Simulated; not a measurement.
Relaxed structure of CH3OH on the (110) surface of Mo, one molecule per 27.7 Å² (the molecule's atoms stand last):

```xyz
18
Lattice="5.4217 0.0000 0.0000 -1.8072 5.1116 0.0000 0.0000 0.0000 24.2452" Properties=species:S:1:pos:R:3 pbc="T T T"
Mo    0.9036    1.2779    8.0000
Mo    0.0000    3.8337    8.0000
Mo    3.6145    1.2779    8.0000
Mo    2.7108    3.8337    8.0000
Mo    1.8183    2.5444   10.1467
Mo    2.7099    0.0005   10.1437
Mo   -0.8990    2.5603   10.1311
Mo   -0.0148    0.0072   10.1482
Mo    2.7132    3.8188   12.2600
Mo    3.6122    1.2943   12.3932
Mo    0.0036    3.8375   12.2830
Mo    0.8975    1.2779   12.2649
C    -0.6908    1.3275   15.5105
O    -1.8547    1.0612   14.7001
H    -0.8892    1.0299   16.5504
H    -0.5106    2.4056   15.4449
H     0.1907    0.7943   15.1152
H    -2.0031    0.0868   14.6223
```

Computed with an electronic-structure code, DFT PBE+D3(BJ), scalar-relativistic, plane waves, PAW. Settings: cutoff 420 eV, Γ-centred mesh 4×4×1 on the computed 18-atom cell, Gaussian smearing of 0.10 eV; no spin polarisation. A dipole correction removes the field between periodic images along c.

The slab and the molecular layer are also computed alone at these places.

Task: How does the adsorption energy per molecule split into interaction and deformation?

Result: E_ads = -0.839 eV: interaction of the rigid parts -0.878 eV, deformation of the slab +0.060 eV, deformation of the molecule with its lateral interactions -0.021 eV.

Task: How much charge moves across the plane at z = 13.51 Å, midway between slab and molecule?

Result: About 0.02 electrons a cell move down to the slab; half the integral of |Δρ| is 0.38 e.

Task: How does the density difference (whole less rigid parts, positive where electrons gather), summed over the plane, run along c?

Result:
| z (Å) | Δρ (e/Å) |
| --- | --- |
| 6.06 | -0.002 |
| 6.20 | -0.002 |
| 6.47 | -0.002 |
| 6.60 | -0.003 |
| 6.87 | -0.002 |
| 7.00 | -0.001 |
| 7.14 | 0.000 |
| 7.41 | 0.003 |
| 7.54 | 0.003 |
| 7.81 | 0.005 |
| 7.95 | 0.006 |
| 8.08 | 0.006 |
| 8.35 | 0.000 |
| 8.49 | -0.003 |
| 8.62 | -0.005 |
| 8.89 | -0.007 |
| 9.02 | -0.009 |
| 9.29 | -0.008 |
| 9.43 | -0.004 |
| 9.56 | 0.002 |
| 9.83 | 0.009 |
| 9.97 | 0.007 |
| 10.24 | 0.006 |
| 10.37 | 0.011 |
| 10.51 | 0.016 |
| 10.78 | 0.013 |
| 10.91 | 0.008 |
| 11.18 | -0.006 |
| 11.31 | -0.015 |
| 11.45 | -0.021 |
| 11.72 | -0.021 |
| 11.85 | -0.003 |
| 12.12 | 0.015 |
| 12.26 | -0.001 |
| 12.39 | -0.008 |
| 12.66 | 0.027 |
| 12.80 | 0.026 |
| 12.93 | 0.007 |
| 13.20 | 0.008 |
| 13.33 | 0.039 |
| 13.60 | 0.104 |
| 13.74 | 0.121 |
| 13.87 | 0.120 |
| 14.14 | 0.047 |
| 14.28 | -0.027 |
| 14.55 | -0.058 |
| 14.68 | 0.015 |
| 14.82 | 0.026 |
| 15.09 | -0.082 |
| 15.22 | -0.095 |
| 15.49 | -0.065 |
| 15.62 | -0.043 |
| 15.76 | -0.028 |
| 16.03 | -0.011 |
| 16.16 | -0.008 |
| 16.43 | -0.009 |
| 16.57 | -0.010 |
| 16.70 | -0.010 |
| 16.97 | -0.007 |
| 17.11 | -0.006 |
| 17.24 | -0.004 |
| 17.51 | -0.002 |
| 17.65 | -0.002 |
| 17.91 | -0.001 |
| 18.05 | -0.001 |
| 18.18 | 0.000 |
| 18.45 | 0.000 |
| 18.59 | 0.000 |
| 18.86 | 0.000 |
| 18.99 | 0.000 |

Spin polarisation was left out, and a magnetic state may lie lower.

Wall time of the runs, where recorded: PBE+D3(BJ) cell relaxation, 1.8 s; PBE+D3(BJ) single point (3 runs, 6 to 18 atoms), 5.4 to 19 s each; PBE+D3(BJ) relaxation (5 runs, 6 to 18 atoms), 21 s to 8.8 min each. They ran on 4 threads of various Arm Neoverse and Intel Xeon processors. Launch command of the longest: `dft run input.yaml --threads 4 --pin off --max-ram 10240MiB --backend cpu --events-out ev --progress --plain --runs-dir out`. Each time covers all that its run computed. The hosts were shared with other jobs. The program was a development build.
